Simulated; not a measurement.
Zone-centre phonons of Hf2S: input and output

The calculation used DFT PBE, scalar-relativistic, plane waves, PAW.

Launched with:
```bash
dft run input.yaml --threads 2 --pin off --max-ram 7168MiB --backend cpu --events-out ev --progress --plain --runs-dir out
```

Input (bare energies are in eV):
```yaml
crystal:
  lattice:
    - [3.3825136424, 0.0, 0.0]
    - [-1.6912568212, 2.929342743, 0.0]
    - [0.0, 0.0, 11.84570327]
  atoms:
    - { symbol: Hf, position: [0.6666666667, 0.3333333333, 0.8993827313] }
    - { symbol: Hf, position: [0.3333333333, 0.6666666667, 0.3993827313] }
    - { symbol: Hf, position: [0.6666666667, 0.3333333333, 0.6006172687] }
    - { symbol: Hf, position: [0.3333333333, 0.6666666667, 0.1006172687] }
    - { symbol: S, position: [0.0, 0.0, 0.75] }
    - { symbol: S, position: [0.0, 0.0, 0.25] }
basis:
  ecutwfc: 420
kpoints:
  mp_grid: { grid: [12, 12, 4] }
hamiltonian:
  xc: pbe
scf:
  occupations: { method: fermi_dirac, width: 0.15 }
output:
  eigenvalues: true
phonons:
  method: dfpt
  eigenvectors: true
```

The end of the output:
```
--- Phonons (Γ-DFPT): 4 representative perturbations + reference, on 164 of 576 k-points (Σ response iterations 17) ---
  k mesh reduced under 2 symmetry operations, with k and −k counted as one. Each operation leaves every solved perturbation unchanged. A smaller set is not used because it would not reduce the number of displacements ...
  ASR residual: 5.623e-4 → 0.000e0 eV/Å²; symmetrization residual: 5.877e-6 eV/Å²
  ASR residual per site (eV/Å²): 5.62e-4 5.62e-4 5.62e-4 5.62e-4 1.65e-4 1.65e-4
  Γ frequencies (cm⁻¹): 0.00 0.00 0.00 74.51 74.51 77.19 77.19 106.21 106.21 110.81 131.95 147.72 250.32 250.32 256.96 256.96 303.79 304.30
  non-analytic LO–TO correction: not included (Born effective charges unavailable; polar crystals: no LO–TO splitting at Γ)
```

It took 8.8 min on 2 threads of Intel(R) Xeon(R) Platinum 8259CL CPU @ 2.50GHz (Skylake/Cascade Lake), with other jobs on the host, peak memory 4 GiB.

In a metal, frequencies and elastic constants depend on the k mesh and the smearing, soft modes and shear constants most. Spin–orbit coupling is left out, which matters for heavy elements. A semilocal functional can close a gap that the real compound has.